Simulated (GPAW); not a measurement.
# BaO2: band structure with PBEsol

BaO2:

```
Ba O
1.0
    -1.90080    1.90080    3.38930
     1.90080   -1.90080    3.38930
     1.90080    1.90080   -3.38930
Ba O
1 2
Cartesian
  0.0000 0.0000 0.0000
  0.0000 0.0000 4.1302
  0.0000 0.0000 2.6484
```

```
Program             : GPAW 26.7.0
Task                : band structure
Functional          : PBEsol
Potentials or basis : PAW data sets generated in the run's folder for this functional
Cutoff              : 800 eV
Basis               : pw
k mesh              : 10 × 10 × 10
Occupations         : fermi-dirac, width 0.05 eV
Spin                : no spin polarisation
Maxiter             : 150
Band path           : GXYSGZS1NPY1Z,XP
Band points         : 100
```

```json
{"Pressure": "-0.5 GPa", "Largest force": "0.224 eV/Å", "Band gap on the k mesh": "2.03 eV, direct", "Band gap along the path": "2.03 eV, direct"}
```

Forces in eV/Å, atoms in the order of the input:
```
Ba   0.000  0.000  0.000
O    0.000  0.000 -0.224
O    0.000  0.000  0.224
```

Stress tensor (GPa, compression positive):
```
-0.37  0.00  0.00
 0.00 -0.37  0.00
 0.00  0.00 -0.66
```

Levels at the corners of the path, in eV from the valence-band top:
| point | band 8 | band 9 | band 10 | band 11 | band 12 | band 13 | band 14 | band 15 |
| --- | --- | --- | --- | --- | --- | --- | --- | --- |
| Γ | -3.53 | -3.53 | -1.20 | -1.20 | 3.21 | 4.50 | 5.15 | 7.21 |
| X | -3.23 | -3.16 | -2.35 | -0.25 | 4.87 | 6.31 | 6.52 | 7.95 |
| Y | -4.07 | -3.32 | -1.61 | -0.19 | 4.74 | 5.94 | 6.67 | 7.35 |
| S | -4.48 | -4.36 | -0.30 | -0.18 | 4.41 | 4.50 | 5.59 | 7.63 |
| Γ | -3.53 | -3.53 | -1.20 | -1.20 | 3.21 | 4.50 | 5.15 | 7.21 |
| Z | -3.51 | -3.51 | 0.00 | 0.00 | 2.03 | 4.36 | 5.84 | 7.96 |
| S1 | -4.48 | -4.36 | -0.30 | -0.18 | 4.41 | 4.50 | 5.59 | 7.63 |
| N | -4.81 | -4.66 | -0.47 | -0.35 | 3.07 | 4.91 | 5.95 | 7.16 |
| P | -3.28 | -3.28 | -1.23 | -1.23 | 3.47 | 6.46 | 6.46 | 6.55 |
| Y1 | -4.07 | -3.32 | -1.61 | -0.19 | 4.74 | 5.94 | 6.67 | 7.35 |
| Z | -3.51 | -3.51 | 0.00 | 0.00 | 2.03 | 4.36 | 5.84 | 7.96 |
| X | -3.23 | -3.16 | -2.35 | -0.25 | 4.87 | 6.31 | 6.52 | 7.95 |
| P | -3.28 | -3.28 | -1.23 | -1.23 | 3.47 | 6.46 | 6.46 | 6.55 |

Wall time 6.5 min on 1 thread of Arm Neoverse N1, on a shared host, peak memory 0.52 GiB.

Caveat: spin-orbit coupling is left out, which moves the levels of the heavy elements.
